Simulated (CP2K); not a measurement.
# AlCo (Pm-3m) in CP2K: reference runs

Reference runs on AlCo: the cell as given and a disturbed copy.

Program: CP2K 2026.2. These are calculated values, not measurements. Logs are shortened: lines on timing, memory, paths and dates and some standing lists are left out, and cuts for length are marked.

## Step 1: The crystal as given

Symmetry: Pm-3m, No. 221, cubic system. Conventional cell: a = 2.819 Å, b = 2.819 Å, c = 2.819 Å, α = 90.00°, β = 90.00°, γ = 90.00°. Co (site symmetry m-3m) is surrounded by 8 Al at 2.44 Å. Al (site symmetry m-3m) is surrounded by 8 Co at 2.44 Å.

The cell is a database's computed one.

## Step 2: Single point, PBE, collinear spin, ferromagnetic start

File alco_scf.inp:

```
&GLOBAL
  PROJECT alco_scf
  RUN_TYPE ENERGY_FORCE
  PRINT_LEVEL LOW
&END GLOBAL
&FORCE_EVAL
  METHOD QS
  STRESS_TENSOR ANALYTICAL
  &DFT
    BASIS_SET_FILE_NAME BASIS_MOLOPT_UZH
    POTENTIAL_FILE_NAME POTENTIAL_UZH
    UKS T
    MULTIPLICITY 3
    &MGRID
      CUTOFF 850
      REL_CUTOFF 60
      NGRIDS 4
    &END MGRID
    &QS
      METHOD GPW
      EPS_DEFAULT 1.0E-10
    &END QS
    &KPOINTS
      SCHEME MONKHORST-PACK 9 9 9
      GAMMA_CENTERED T
      SYMMETRY T
      SYMMETRY_BACKEND SPGLIB
    &END KPOINTS
    &SCF
      SCF_GUESS ATOMIC
      EPS_SCF 1.0E-6
      MAX_SCF 150
      ADDED_MOS 13 15
      CHOLESKY OFF
      EPS_EIGVAL 1.0E-7
      &DIAGONALIZATION ON
        ALGORITHM STANDARD
      &END DIAGONALIZATION
      &MIXING ON
        METHOD BROYDEN_MIXING
        ALPHA 0.2
        BETA 1.5
        NBUFFER 10
      &END MIXING
      &SMEAR ON
        METHOD FERMI_DIRAC
        ELECTRONIC_TEMPERATURE [K] 580.226
      &END SMEAR
    &END SCF
    &XC
      &XC_FUNCTIONAL PBE
      &END XC_FUNCTIONAL
    &END XC
    &PRINT
      &KPOINTS ON
      &END KPOINTS
      &MULLIKEN ON
      &END MULLIKEN
      &MO ON
        ENERGIES T
        OCCUPATION_NUMBERS T
        &EACH
          QS_SCF 0
        &END EACH
        ADD_LAST NUMERIC
      &END MO
      &LOWDIN ON
      &END LOWDIN
      &HIRSHFELD ON
        SHAPE_FUNCTION DENSITY
      &END HIRSHFELD
      &E_DENSITY_CUBE ON
        STRIDE 2
      &END E_DENSITY_CUBE
      &V_HARTREE_CUBE ON
        STRIDE 2
      &END V_HARTREE_CUBE
      &ELF_CUBE ON
        STRIDE 2
      &END ELF_CUBE
    &END PRINT
  &END DFT
  &SUBSYS
    &CELL
      A 2.8194032100 0.0000000000 0.0000000000
      B 0.0000000000 2.8194032100 0.0000000000
      C 0.0000000000 0.0000000000 2.8194032100
      PERIODIC XYZ
    &END CELL
    &COORD
      SCALED
      Co  0.5000000000 0.5000000000 0.5000000000
      Al  0.0000000000 0.0000000000 0.0000000000
    &END COORD
    &KIND Co
      BASIS_SET TZVP-MOLOPT-PBE-GTH-q17
      POTENTIAL GTH-PBE-q17
      MAGNETIZATION 2.0
    &END KIND
    &KIND Al
      BASIS_SET TZVP-MOLOPT-PBE-GTH-q3
      POTENTIAL GTH-PBE-q3
    &END KIND
    &PRINT
      &ATOMIC_COORDINATES ON
      &END ATOMIC_COORDINATES
      &CELL ON
      &END CELL
    &END PRINT
  &END SUBSYS
  &PRINT
    &FORCES ON
    &END FORCES
    &STRESS_TENSOR ON
    &END STRESS_TENSOR
  &END PRINT
&END FORCE_EVAL
```

Potentials or basis: POTENTIAL_UZH Co GTH-PBE-q17, Al GTH-PBE-q3; TZVP-MOLOPT-PBE-GTH basis.

Command:

```
OMP_NUM_THREADS=1 cp2k.psmp -i alco_scf.inp -o alco_scf.out
```

alco_scf.out:

```text

 CP2K| version string:                                       CP2K version 2026.2
 CP2K| Input file name                                              alco_scf.inp

 GLOBAL| Force Environment number                                              1
 GLOBAL| Basis set file name                                    BASIS_MOLOPT_UZH
 GLOBAL| Potential file name                                       POTENTIAL_UZH
 GLOBAL| MM Potential file name                                     MM_POTENTIAL
 GLOBAL| Coordinate file name                                      __STD_INPUT__
 GLOBAL| Method name                                                        CP2K
 GLOBAL| Project name                                                   alco_scf
 GLOBAL| Run type                                                   ENERGY_FORCE
 GLOBAL| FFT library                                                       FFTW3
[... 6 lines left out ...]
 GLOBAL| Total number of message passing processes                             1
 GLOBAL| Number of threads for this process                                    1
 GLOBAL| CPU model name                                                  UNKNOWN

 CELL| Volume [angstrom^3]:                                            22.411533
 CELL| Vector a [angstrom]:       2.819     0.000     0.000   |a| =     2.819403
 CELL| Vector b [angstrom]:       0.000     2.819     0.000   |b| =     2.819403
 CELL| Vector c [angstrom]:       0.000     0.000     2.819   |c| =     2.819403
 CELL| Angle (b,c), alpha [degree]:                                    90.000000
 CELL| Angle (a,c), beta  [degree]:                                    90.000000
 CELL| Angle (a,b), gamma [degree]:                                    90.000000
 CELL| Numerically orthorhombic:                                             YES
 CELL| Periodicity                                                           XYZ

 CELL_REF| Volume [angstrom^3]:                                        22.411533
 CELL_REF| Vector a [angstrom     2.819     0.000     0.000   |a| =     2.819403
 CELL_REF| Vector b [angstrom     0.000     2.819     0.000   |b| =     2.819403
 CELL_REF| Vector c [angstrom     0.000     0.000     2.819   |c| =     2.819403
 CELL_REF| Angle (b,c), alpha [degree]:                                90.000000
 CELL_REF| Angle (a,c), beta  [degree]:                                90.000000
 CELL_REF| Angle (a,b), gamma [degree]:                                90.000000
 CELL_REF| Numerically orthorhombic:                                         YES
 CELL_REF| Periodicity                                                       XYZ

[... 11 lines left out ...]
                             - Atoms:                                          2
                             - Shell sets:                                     2
                             - Shells:                                        18
                             - Primitive Cartesian functions:                 10
                             - Cartesian basis functions:                     59
                             - Spherical basis functions:                     52

  Maximum angular momentum of- Orbital basis functions:                        3
                             - Local part of the GTH pseudopotential:          2
                             - Non-local part of the GTH pseudopotential:      3

 MODULE QUICKSTEP: ATOMIC COORDINATES IN ANGSTROM

   Atom Kind Element         X             Y             Z       Z(eff)     Mass
      1    1 Co   27      1.409702      1.409702      1.409702  17.0000  58.9332
      2    2 Al   13      0.000000      0.000000      0.000000   3.0000  26.9815

 SCF PARAMETERS         Density guess:                                    ATOMIC
                        --------------------------------------------------------
                        max_scf:                                             150
                        max_scf_history:                                       0
                        max_diis:                                              4
[... 5 lines left out ...]
                        --------------------------------------------------------
                        level_shift [a.u.]:                             0.000000
                        added MOs                                        13   15
                        --------------------------------------------------------
                        Mixing method:                            BROYDEN_MIXING
[... 11 lines left out ...]
 *******************************************************************************
 BRILLOUIN| K-point scheme                                        Monkhorst-Pack
 BRILLOUIN| K-Point grid                                             9    9    9
 BRILLOUIN| Gamma-centered k-point mesh                                     ON
 BRILLOUIN| K-point symmetry accuracy                               0.100000E-05
 BRILLOUIN| K-Point point group symmetrization                                ON
 BRILLOUIN| Symmetry backend                                             SPGLIB
 BRILLOUIN| Symmetry reduction method                                    SPGLIB
 BRILLOUIN| Wavefunction type                                            COMPLEX
 BRILLOUIN| List of Kpoints [2 Pi/Bohr]                                       35
 BRILLOUIN| Number           Weight            X              Y              Z
[... 58 lines left out ...]
     1 NoMix/Diag. 0.20E+00   11.0     0.67728333      -148.0662441809 -1.48E+02
     2 Broy./Diag. 0.20E+00    9.4     0.04825348      -145.9734527594  2.09E+00
     3 Broy./Diag. 0.20E+00    9.4     0.04771837      -147.2691574439 -1.30E+00
     4 Broy./Diag. 0.20E+00    9.4     0.04953891      -147.5312351822 -2.62E-01
     5 Broy./Diag. 0.20E+00    9.3     0.03124569      -147.5914486301 -6.02E-02
     6 Broy./Diag. 0.20E+00    9.5     0.00280444      -147.7301870243 -1.39E-01
     7 Broy./Diag. 0.20E+00    9.4     0.01342573      -147.7704396639 -4.03E-02
     8 Broy./Diag. 0.20E+00    9.5     0.05170611      -147.7587187888  1.17E-02
     9 Broy./Diag. 0.20E+00    9.4     0.03682668      -147.9390064603 -1.80E-01
    10 Broy./Diag. 0.20E+00    9.5     0.01586886      -147.7607465642  1.78E-01
    11 Broy./Diag. 0.20E+00    9.4     0.02836555      -147.6786192002  8.21E-02
[... 15 lines left out ...]
    27 Broy./Diag. 0.20E+00    9.8     0.00376537      -147.5702963861  1.46E-02
    28 Broy./Diag. 0.20E+00    9.7     0.00178292      -147.4676348035  1.03E-01
    29 Broy./Diag. 0.20E+00    9.5     0.00238814      -147.4412054638  2.64E-02
    30 Broy./Diag. 0.20E+00    9.5     0.00027335      -147.4857208979 -4.45E-02
    31 Broy./Diag. 0.20E+00    9.6     0.00036477      -147.4851215709  5.99E-04
    32 Broy./Diag. 0.20E+00    9.5     0.00014423      -147.4811740083  3.95E-03
    33 Broy./Diag. 0.20E+00    9.7     0.00003560      -147.4806618257  5.12E-04
    34 Broy./Diag. 0.20E+00    9.6     0.00001744      -147.4806146205  4.72E-05
    35 Broy./Diag. 0.20E+00    9.7     0.00001300      -147.4808645311 -2.50E-04
    36 Broy./Diag. 0.20E+00    9.8     0.00000092      -147.4808509083  1.36E-05

  *** SCF run converged in    36 steps ***

  Electronic density on regular grids:        -19.9999999989        0.0000000011
  Core density on regular grids:               19.9999999988       -0.0000000012
  Total charge density on r-space grids:       -0.0000000001
  Total charge density g-space grids:          -0.0000000001

  Overlap energy of the core charge distribution:               0.00000000000007
  Self energy of the core charge distribution:               -235.97599186764845
  Core Hamiltonian energy:                                     66.15996891457860
  Hartree energy:                                              38.27003229086927
  Exchange-correlation energy:                                -15.93469505383909
  Electronic entropic energy:                                  -0.00016519278336
  Fermi energy:                                                 0.44274819006624

  Total energy:                                              -147.48085090833459
  Total energy (extrapolated to T->0):                       -147.48076831194291

 MO| ALPHA EIGENVALUES AND OCCUPATION NUMBERS FOR K POINT 1
 MO|
 MO|  Index      Eigenvalue [a.u.]        Eigenvalue [eV]             Occupation
 MO|      1              -3.038000             -82.668176               1.000000
 MO|      2              -1.690670             -46.005473               1.000000
 MO|      3              -1.690666             -46.005369               1.000000
 MO|      4              -1.690666             -46.005369               1.000000
 MO|      5               0.283911               7.725600               1.000000
 MO|      6               0.293706               7.992160               1.000000
[... 406 lines left out ...]
 MO|     23               1.714645              46.657871               0.000000
 MO|     24               1.786055              48.601034               0.000000
 MO| Sum:                                                              10.000010
 MO| E(Fermi):            0.442748 a.u.         12.047791 eV

 [... the levels of further k-points ...]

  Integrated spin density:                                         -0.0000000389
  Integrated absolute spin density:                                 0.0000010894

 The sum of alpha and beta density is written in Cube    file format to the file:

 alco_scf-ELECTRON_DENSITY-1_0.cube

 The spin density is written in Cube    file format to the file:

 alco_scf-SPIN_DENSITY-1_0.cube

 !-----------------------------------------------------------------------------!
                     Mulliken Population Analysis

 #  Atom  Element  Kind  Atomic population (alpha,beta) Net charge  Spin moment
       1     Co       1         8.431151     8.431152     0.137698    -0.000001
       2     Al       2         1.568849     1.568848    -0.137698     0.000001
 # Total charge and spin       10.000000    10.000000     0.000000    -0.000000

 !-----------------------------------------------------------------------------!

 !-----------------------------------------------------------------------------!
                           Hirshfeld Charges

  #Atom  Element  Kind  Ref Charge     Population       Spin moment  Net charge
      1       Co     1      17.000    8.553   8.553            0.000     -0.105
      2       Al     2       3.000    1.447   1.447           -0.000      0.105

  Total Charge                                                            0.000
 !-----------------------------------------------------------------------------!

 LOWDIN POPULATION ANALYSIS

 #  Atom  Element  Kind  Atomic population (alpha,beta) Net charge  Spin moment
       1     Co       1         8.865393     8.865393    -0.730785     0.000000
       2     Al       2         1.134607     1.134607     0.730785    -0.000000
 # Total charge and spin       10.000000    10.000000     0.000000    -0.000000

               ----- ELF is computed on the real space grid -----

 ELF is written in Cube    file format to the file:

 alco_scf-ELF_S1-1_0.cube

 ELF is written in Cube    file format to the file:

 alco_scf-ELF_S2-1_0.cube

 ENERGY| Total FORCE_EVAL ( QS ) energy [hartree]           -147.480866267128476

 FORCES| Atomic forces [hartree/bohr]
 FORCES|   Atom     x               y               z               |f|
 FORCES|      1  1.26345025E-08  1.26346380E-08  1.26344408E-08   2.18836429E-08
 FORCES|      2 -2.37147546E-11 -2.38957491E-11 -2.36341451E-11   4.11335536E-11
 FORCES| Sum     1.26107877E-08  1.26107422E-08  1.26108067E-08
 FORCES| Total atomic force                                       2.18425097E-08

 STRESS| Analytical stress tensor [bar]
 STRESS|                        x                   y                   z
 STRESS|      x        6.58578647482E+04   7.42271042483E-03   7.40483027256E-03
 STRESS|      y        7.42271042483E-03   6.58578836195E+04   7.42901372564E-03
 STRESS|      z        7.40483027256E-03   7.42901372564E-03   6.58581694932E+04
 STRESS| 1/3 Trace                                             6.58579726203E+04
 STRESS| Determinant                                           2.85643977347E+14

 STRESS| Eigenvectors and eigenvalues of the analytical stress tensor [bar]
 STRESS|                        1                   2                   3
 STRESS| Eigenvalues   6.58578621098E+04   6.58578858758E+04   6.58581698753E+04
 STRESS|      x           0.946780589002      0.320915221376      0.024898533640
 STRESS|      y          -0.321528235424      0.946526838900      0.026580764989
 STRESS|      z          -0.015036958259     -0.033171733918      0.999336542890
```

Run time: 6.2 min. Hardware: 1 thread of Arm Neoverse V1, shared host; peak memory 0.52 GiB.

What came out:

```
Free energy       : -4013.1585 eV
Pressure          : 6.6 GPa
Net moment        : 0.00 μB per cell
Absolute moment   : 0.00 μB per cell
Mulliken charges  : Co +0.14; Al -0.14 e
Hirshfeld charges : Co -0.10; Al +0.10 e
```

Caveat: the starting moments collapsed, and a magnetic state may lie lower; Mulliken charges move with the basis; the basis of atomic orbitals isn't converged, which shifts pressures, moduli and gaps.

## Step 3: Single point, PBE, collinear spin, ferromagnetic start (atoms moved at random, drawn with an rms of 0.05 Å)

Edit alco_scf.inp of step 2 so:

```diff
@@ -16,3 +16,3 @@
       REL_CUTOFF 60
-      NGRIDS 4
+      NGRIDS 5
     &END MGRID
@@ -50,3 +50,7 @@
     &XC
-      &XC_FUNCTIONAL PBE
+      &XC_FUNCTIONAL
+        &GGA_X_PBE
+        &END GGA_X_PBE
+        &GGA_C_PBE
+        &END GGA_C_PBE
       &END XC_FUNCTIONAL
@@ -90,5 +94,4 @@
     &COORD
-      SCALED
-      Co  0.5000000000 0.5000000000 0.5000000000
-      Al  0.0000000000 0.0000000000 0.0000000000
+      Co  1.4627768704 1.3913895812 1.4062252808
+      Al  -0.0252195617 -0.0180949298 -0.0060166065
     &END COORD
@@ -108,2 +111,4 @@
       &END CELL
+      &SYMMETRY ON
+      &END SYMMETRY
     &END PRINT
```

Potentials or basis: POTENTIAL_UZH Co GTH-PBE-q17, Al GTH-PBE-q3; TZVP-MOLOPT-PBE-GTH basis.

Command:

```
OMP_NUM_THREADS=1 cp2k.psmp -i alco_scf.inp -o alco_scf.out
```

It took 8.4 min on 1 thread of Arm Neoverse V1, shared host; peak memory 0.63 GiB.

Results (log left out):

- Free energy: -4013.1331 eV
- Pressure: 7.1 GPa
- Largest force: 0.641 eV/Å
- Net moment: 0.00 μB per cell
- Absolute moment: 0.00 μB per cell
- Mulliken charges: Co +0.14; Al -0.14 e
- Hirshfeld charges: Co -0.10; Al +0.10 e

Forces in eV/Å, atoms in the order of the input:
```
Co  -0.641  0.005 -0.020
Al   0.641 -0.002  0.021
```

Stress tensor (GPa, compression positive):
```
6.81 0.00 0.04
0.00 7.23 0.00
0.04 0.00 7.22
```

Caveat: the starting moments collapsed, and a magnetic state may lie lower; Mulliken charges move with the basis; the basis of atomic orbitals isn't converged, which shifts pressures, moduli and gaps.
